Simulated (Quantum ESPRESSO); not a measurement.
LiTiTe2 under changes of volume

One of the cells (23.854 Å³/atom); the others are scaled copies at fixed shape and fractional positions:

```xyz
4
Lattice="4.0021 0.0000 0.0000 -2.0011 3.4660 0.0000 0.0000 0.0000 6.8785" Properties=species:S:1:pos:R:3 pbc="T T T"
Te    2.0011    1.1553    5.2371
Te    0.0000    2.3106    1.6415
Ti    0.0000    0.0000    0.0000
Li    0.0000    0.0000    3.4393
```

The cell comes from a database or a generator and needn't be the stable form of this composition.

- Program: Quantum ESPRESSO 7.5
- Functional: PBE
- Potentials or basis: SSSP 1.3 efficiency PBE
- Cutoff: 748 eV
- Density cutoff: 5987 eV
- k mesh: 8 × 8 × 4
- Occupations: fermi-dirac, width 0.05 eV
- Spin: no spin polarisation

```tsv
volume (Å³/atom)	energy over the lowest point (meV/atom)	pressure (GPa)	largest force (eV/Å)
22.422	8.66	2.8	0.432
22.899	2.40	1.5	0.288
23.376	0.00	0.2	0.155
23.854	1.07	-0.9	0.032
24.331	5.25	-1.9	0.082
24.808	?	?	?
25.285	21.72	-3.5	0.284
```

What does the run at 24.808 Å³/atom give?

Energy over the lowest point 12.23 meV/atom; pressure -2.7 GPa; largest force 0.187 eV/Å.

Worked out: A Birch-Murnaghan fit of order 3 (a polynomial in V^(-2/3)) to the other rows has its minimum at 23.46 Å³/atom with B0 = V·E''(V) = 56 GPa and B' = 4.3 at fixed shape and positions, which overstates the stiffness. It gives 12.23 meV/atom at 24.808 Å³/atom, against the run's 12.23, and -dE/dV = -2.8 GPa, against -2.7.

Energies are extrapolated to zero smearing.

Time and hardware: 7 timed runs behind this (PBE single point; inputs of 4 atoms) took 58 to 75 s of wall time each (median 70 s), on one thread of Arm Neoverse V2. Launch command: `OMP_NUM_THREADS=1 pw.x -in pw.in > pw.out`. The hosts were shared with other jobs, which can slow a run.
